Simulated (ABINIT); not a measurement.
# DyAs (Fm-3m) in ABINIT: reference runs

Aim: a first look at DyAs with PBE, on the cell as given.

Program: ABINIT 10.8.3 (patched build). These are calculated values, not measurements. Logs are shortened: lines on timing, memory, paths and dates and some standing lists are left out, and cuts for length are marked. The log counts tension as positive stress, the text compression.

## 1. The structure

It takes space group Fm-3m (No. 225, cubic). The conventional cell has a = 5.780 Å, b = 5.780 Å, c = 5.780 Å, α = 90.00°, β = 90.00°, γ = 90.00°. Around Dy (site symmetry m-3m) lie 6 As at 2.89 Å. As (site symmetry m-3m) has 6 Dy at 2.89 Å as nearest neighbours.

## 2. Single point, PBE, collinear spin, ferromagnetic start

Contents of run.abi:

```
# Pseudopotentials
pp_dirpath "./"
pseudos "Dy.GGA_PBE-JTH.xml, As.GGA_PBE-JTH.xml"

# Structure
acell 4.0870771953 4.0870771953 4.0870771953 Angstrom
rprim
     0.0000000000     0.7071067812     0.7071067812
     0.7071067812     0.0000000000     0.7071067812
     0.7071067812     0.7071067812     0.0000000000
ntypat 2
znucl 66 33
natom 2
typat 1 2
xred
     0.0000000000     0.0000000000     0.0000000000
     0.5000000000     0.5000000000     0.5000000000

# Plane-wave basis
ecut 544.227725 eV
pawecutdg 40.0

# k points
kptopt 1
ngkpt 8 8 8
nshiftk 1
shiftk 0.0 0.0 0.0

# Exchange and correlation
ixc 11

# Bands and occupations
nband 26
occopt 3
tsmear 0.00183747

# Spin
nsppol 2
spinat
     0.0000000000     0.0000000000     5.0000000000
     0.0000000000     0.0000000000     0.0000000000

# SCF cycle
nstep 100
tolvrs 1.0e-9

# Output
iomode 3
prtwf 0
prtden 0
prteig 0
prtebands 0
enunit 2
```

Potentials or basis: JTH PAW PBE v2.0.

On the command line:

```bash
> abinit run.abi > log 2>&1
```

run.abo:

```text
.Version 10.8.3 of ABINIT
 Symmetries : space group Fm -3 m (#225); Bravais cF (face-center cubic)
================================================================================
 Values of the parameters that define the memory need of the present run
     intxc =       0    ionmov =       0      iscf =      17    lmnmax =      32
     lnmax =       8     mgfft =      32  mpssoang =       4    mqgrid =    3001
     natom =       2  nloc_mem =       2    nspden =       2   nspinor =       1
    nsppol =       2      nsym =      48    n1xccc =       1    ntypat =       2
    occopt =       3   xclevel =       2
       mpw =        1408          nfft =       32768          nkpt =          29
 PAW method is used; the additional fine FFT grid is defined by:
   mgfftf=        45    nfftf =     91125
================================================================================
================================================================================

--------------------------------------------------------------------------------
------------- Echo of variables that govern the present computation ------------
--------------------------------------------------------------------------------
 -outvars: echo values of preprocessed input variables --------
            acell      7.7234565546E+00  7.7234565546E+00  7.7234565546E+00 Bohr
              amu      1.62500000E+02  7.49215900E+01
             ecut      2.00000000E+01 Hartree
           enunit           2
              ixc          11
         kptrlatt        8    0    0      0    8    0      0    0    8
          kptrlen      6.17876524E+01
            natom           2
            nband          26
            ngfft          32      32      32
          ngfftdg          45      45      45
             nkpt          29
           nspden           2
           nsppol           2
            nstep         100
             nsym          48
           ntypat           2
           occopt           3
        pawecutdg      4.00000000E+01 Hartree
         pawxcdev           0
           prtden           0
        prtebands           0
           prteig           0
            prtwf           0
            rprim      0.0000000000E+00  7.0710678120E-01  7.0710678120E-01
                       7.0710678120E-01  0.0000000000E+00  7.0710678120E-01
                       7.0710678120E-01  7.0710678120E-01  0.0000000000E+00
          spgroup         225
           spinat      0.0000000000E+00  0.0000000000E+00  5.0000000000E+00
                       0.0000000000E+00  0.0000000000E+00  0.0000000000E+00
           tolvrs      1.00000000E-09
           tsmear      1.83747000E-03 Hartree
            typat      1  2
           useylm           1
           xangst      0.0000000000E+00  0.0000000000E+00  0.0000000000E+00
                       2.8900000001E+00  2.8900000001E+00  2.8900000001E+00
            xcart      0.0000000000E+00  0.0000000000E+00  0.0000000000E+00
                       5.4613085040E+00  5.4613085040E+00  5.4613085040E+00
             xred      0.0000000000E+00  0.0000000000E+00  0.0000000000E+00
                       5.0000000000E-01  5.0000000000E-01  5.0000000000E-01
            znucl       66.00000   33.00000

================================================================================

 chkinp: Checking input parameters for consistency.

================================================================================
== DATASET  1 ==================================================================

--- !DatasetInfo
iteration_state: {dtset: 1, }
dimensions: {natom: 2, nkpt: 29, mband: 26, nsppol: 2, nspinor: 1, nspden: 2, mpw: 1408, }
cutoff_energies: {ecut:  20.0, pawecutdg:  40.0, }
electrons: {nelect:   3.50000000E+01, charge:   0.00000000E+00, occopt:   3.00000000E+00, tsmear:   1.83747000E-03, }
meta: {optdriver: 0, ionmov: 0, optcell: 0, iscf: 17, paral_kgb: 0, }
...

 Exchange-correlation functional for the present dataset will be:
  GGA: Perdew-Burke-Ernzerhof functional - ixc=11
  J.P.Perdew, K.Burke, M.Ernzerhof, PRL 77, 3865 (1996)

 Real(R)+Recip(G) space primitive vectors, cartesian coordinates (Bohr,Bohr^-1):
 R(1)=  0.0000000  5.4613085  5.4613085  G(1)= -0.0915532  0.0915532  0.0915532
 R(2)=  5.4613085  0.0000000  5.4613085  G(2)=  0.0915532 -0.0915532  0.0915532
 R(3)=  5.4613085  5.4613085  0.0000000  G(3)=  0.0915532  0.0915532 -0.0915532
 Unit cell volume ucvol=  3.2577678E+02 bohr^3
 Angles (23,13,12)=  6.00000000E+01  6.00000000E+01  6.00000000E+01 degrees

 Coarse grid specifications (used for wave-functions):

 getcut: wavevector=  0.0000  0.0000  0.0000  ngfft=  32  32  32
         ecut(hartree)=     20.000   => boxcut(ratio)=   2.05806

[... 103 lines left out ...]

 ----iterations are completed or convergence reached----

 Mean square residual over all n,k,spin=   88.313E-12; max=  11.608E-08
 reduced coordinates (array xred) for    2 atoms
       0.000000000000      0.000000000000      0.000000000000
       0.500000000000      0.500000000000      0.500000000000
 rms dE/dt=  0.0000E+00; max dE/dt=  0.0000E+00; dE/dt below (all hartree)
    1       0.000000000000      0.000000000000      0.000000000000
    2       0.000000000000      0.000000000000      0.000000000000

 cartesian coordinates (angstrom) at end:
    1      0.00000000000000     0.00000000000000     0.00000000000000
    2      2.89000000008451     2.89000000008451     2.89000000008451

 cartesian forces (hartree/bohr) at end:
    1     -0.00000000000000    -0.00000000000000    -0.00000000000000
    2     -0.00000000000000    -0.00000000000000    -0.00000000000000
 frms,max,avg= 0.0000000E+00 0.0000000E+00   0.000E+00  0.000E+00  0.000E+00 h/b

 cartesian forces (eV/Angstrom) at end:
    1     -0.00000000000000    -0.00000000000000    -0.00000000000000
    2     -0.00000000000000    -0.00000000000000    -0.00000000000000
 frms,max,avg= 0.0000000E+00 0.0000000E+00   0.000E+00  0.000E+00  0.000E+00 e/A
 length scales=  7.723456554560  7.723456554560  7.723456554560 bohr
              =  4.087077195300  4.087077195300  4.087077195300 angstroms
 Fermi (or HOMO) energy (hartree) =   0.14799   Average Vxc (hartree)=  -0.37033
 Magnetization (Bohr magneton)=  1.92495726E-01
 Total spin up =  1.74037521E+01   Total spin down =  1.75962479E+01
 Eigenvalues (hartree) for nkpt=  29  k points, SPIN UP:
 kpt#   1, nband= 26, wtk=  0.00195, kpt=  0.0000  0.0000  0.0000 (reduced coord)
  -1.51523   -1.11129   -1.11129   -1.11080   -1.11080   -1.11080   -0.63435   -0.63435
  -0.63435   -0.24770    0.09846    0.09846    0.09846    0.12634    0.12634    0.12634
   0.15478    0.20722    0.20722    0.20722    0.22998    0.22998    0.22998    0.26567
   0.26567    0.29791
      occupation numbers for kpt#   1
   1.00000    1.00000    1.00000    1.00000    1.00000    1.00000    1.00000    1.00000
   1.00000    1.00000    1.00000    1.00000    1.00000    0.99999    0.99999    0.99999
   0.02425    0.00000    0.00000    0.00000    0.00000    0.00000    0.00000    0.00000
   0.00000    0.00000
 prteigrs : prtvol=0 or 1, do not print more k-points.

 Eigenvalues (hartree) for nkpt=  29  k points, SPIN DOWN:
 kpt#   1, nband= 26, wtk=  0.00195, kpt=  0.0000  0.0000  0.0000 (reduced coord)
  -1.51800   -1.11125   -1.11125   -1.11076   -1.11076   -1.11076   -0.63642   -0.63642
  -0.63642   -0.24772    0.07577    0.09772    0.09772    0.09772    0.15186    0.15186
   0.15186    0.19797    0.19797    0.19797    0.22893    0.22893    0.22893    0.26526
   0.26526    0.29656
      occupation numbers for kpt#   1
   1.00000    1.00000    1.00000    1.00000    1.00000    1.00000    1.00000    1.00000
   1.00000    1.00000    1.00000    1.00000    1.00000    1.00000    0.10838    0.10838
   0.10838    0.00000    0.00000    0.00000    0.00000    0.00000    0.00000    0.00000
   0.00000    0.00000
 prteigrs : prtvol=0 or 1, do not print more k-points.

 Fermi (or HOMO) energy (eV) =   4.02701   Average Vxc (eV)= -10.07727
 Eigenvalues (   eV  ) for nkpt=  29  k points, SPIN UP:
 kpt#   1, nband= 26, wtk=  0.00195, kpt=  0.0000  0.0000  0.0000 (reduced coord)
 -41.23158  -30.23976  -30.23976  -30.22638  -30.22638  -30.22638  -17.26151  -17.26151
 -17.26151   -6.74032    2.67924    2.67924    2.67924    3.43780    3.43780    3.43780
   4.21175    5.63881    5.63881    5.63881    6.25804    6.25804    6.25804    7.22937
   7.22937    8.10646
 prteigrs : prtvol=0 or 1, do not print more k-points.

 Eigenvalues (   eV  ) for nkpt=  29  k points, SPIN DOWN:
 kpt#   1, nband= 26, wtk=  0.00195, kpt=  0.0000  0.0000  0.0000 (reduced coord)
 -41.30680  -30.23854  -30.23854  -30.22538  -30.22538  -30.22538  -17.31788  -17.31788
 -17.31788   -6.74077    2.06181    2.65903    2.65903    2.65903    4.13238    4.13238
   4.13238    5.38691    5.38691    5.38691    6.22955    6.22955    6.22955    7.21798
   7.21798    8.06977
 prteigrs : prtvol=0 or 1, do not print more k-points.

--- !EnergyTerms
iteration_state     : {dtset: 1, }
comment             : Components of total free energy in Hartree
kinetic             :  1.53759123752688E+01
hartree             :  6.82203446406505E+01
xc                  : -7.59906706812318E+00
Ewald energy        : -1.61105096179355E+02
psp_core            :  1.15150780267391E+01
local_psp           : -1.67521670539161E+02
PAW spherical_terms : -2.25758262885099E+01
internal            : -2.63690325032491E+02
'-kT*entropy'       : -5.48716130330929E-03
total_energy        : -2.63695812193795E+02
total_energy_eV     : -7.17552859705301E+03
...

--- !EnergyTermsDC
iteration_state     : {dtset: 1, }
comment             : '"Double-counting" decomposition of free energy'
band_energy         : -1.68969309802955E+01
Ewald energy        : -1.61105096179355E+02
psp_core            :  1.15150780267391E+01
xc_dc               : -6.59437231634983E+01
PAW spherical_terms : -3.12596559090025E+01
internal            : -2.63690328205412E+02
'-kT*entropy'       : -5.48716130330929E-03
total_energy_dc     : -2.63695815366716E+02
total_energy_dc_eV  : -7.17552868339259E+03
...

--- !EnergyTermsWithPAWCore
iteration_state     : {dtset: 1, }
comment             : 'Components of total free energy, including PAW core contributions'
Total energy        : -1.44184578545356E+04
Total energy DC     : -1.44184578577086E+04
Total energy (eV)   : -3.92346225751168E+05
Total energy DC (eV): -3.92346225837507E+05
...

 Cartesian components of stress tensor (hartree/bohr^3)
  sigma(1 1)= -1.02564054E-04  sigma(3 2)=  0.00000000E+00
  sigma(2 2)= -1.02564054E-04  sigma(3 1)=  0.00000000E+00
  sigma(3 3)= -1.02564054E-04  sigma(2 1)=  0.00000000E+00

-Cartesian components of stress tensor (GPa)         [Pressure=  3.0175E+00 GPa]
- sigma(1 1)= -3.01753864E+00  sigma(3 2)=  0.00000000E+00
- sigma(2 2)= -3.01753864E+00  sigma(3 1)=  0.00000000E+00
- sigma(3 3)= -3.01753864E+00  sigma(2 1)=  0.00000000E+00

== END DATASET(S) ==============================================================
================================================================================

 -outvars: echo values of variables after computation  --------
            acell      7.7234565546E+00  7.7234565546E+00  7.7234565546E+00 Bohr
           etotal     -2.6369581537E+02
            fcart     -0.0000000000E+00 -0.0000000000E+00 -0.0000000000E+00
                      -0.0000000000E+00 -0.0000000000E+00 -0.0000000000E+00
            rprim      0.0000000000E+00  7.0710678120E-01  7.0710678120E-01
                       7.0710678120E-01  0.0000000000E+00  7.0710678120E-01
                       7.0710678120E-01  7.0710678120E-01  0.0000000000E+00
           strten     -1.0256405363E-04 -1.0256405363E-04 -1.0256405363E-04
                       0.0000000000E+00  0.0000000000E+00  0.0000000000E+00
           xangst      0.0000000000E+00  0.0000000000E+00  0.0000000000E+00
                       2.8900000001E+00  2.8900000001E+00  2.8900000001E+00
             xred      0.0000000000E+00  0.0000000000E+00  0.0000000000E+00
                       5.0000000000E-01  5.0000000000E-01  5.0000000000E-01
 Calculation completed.
```

Wall time 5.1 min (1 thread of Arm Neoverse V2, shared host); peak memory 0.19 GiB.

Results:

| Property | Result |
| --- | --- |
| Free energy | -7175.5287 eV |
| Pressure | 3.0 GPa |
| Band gap on the k mesh | none (metal or under the smearing width) |
| Net moment | -0.19 μB per cell |
| Site moments | Dy -0.18; As +0.01 μB |
| Valence electrons inside the program's atomic spheres | Dy 17.65; As 12.75 |

Levels at points of the mesh, in eV from the Fermi level:
Spin up:
```tsv
k point	band 15	band 16	band 17	band 18	band 19	band 20	band 21	band 22
(0.00, 0.00, 0.00)	-0.59	-0.59	0.18	1.61	1.61	1.61	2.23	2.23
(0.50, 0.00, 0.00)	-1.42	-1.34	-0.07	-0.03	-0.03	0.28	4.67	5.03
(0.50, 0.50, 0.00)	-0.47	-0.47	-0.05	0.17	0.30	0.49	0.49	4.45
```
Spin down:
| k point | band 15 | band 16 | band 17 | band 18 | band 19 | band 20 |
| --- | --- | --- | --- | --- | --- | --- |
| (0.00, 0.00, 0.00) | 0.11 | 0.11 | 0.11 | 1.36 | 1.36 | 1.36 |
| (0.50, 0.00, 0.00) | -1.06 | -1.05 | -1.05 | 0.01 | 0.01 | 0.11 |
| (0.50, 0.50, 0.00) | -1.06 | -0.41 | -0.41 | 0.02 | 0.13 | 0.58 |

Caveat: the magnetic or orbital state may not be the lowest; spin-orbit coupling is left out, which moves the levels of the heavy elements; the moment fell far below its start of 5 μB, so a state of higher moment may lie lower in energy; without U or exact exchange the f levels are misplaced, which can close gaps and shift moments and volumes.
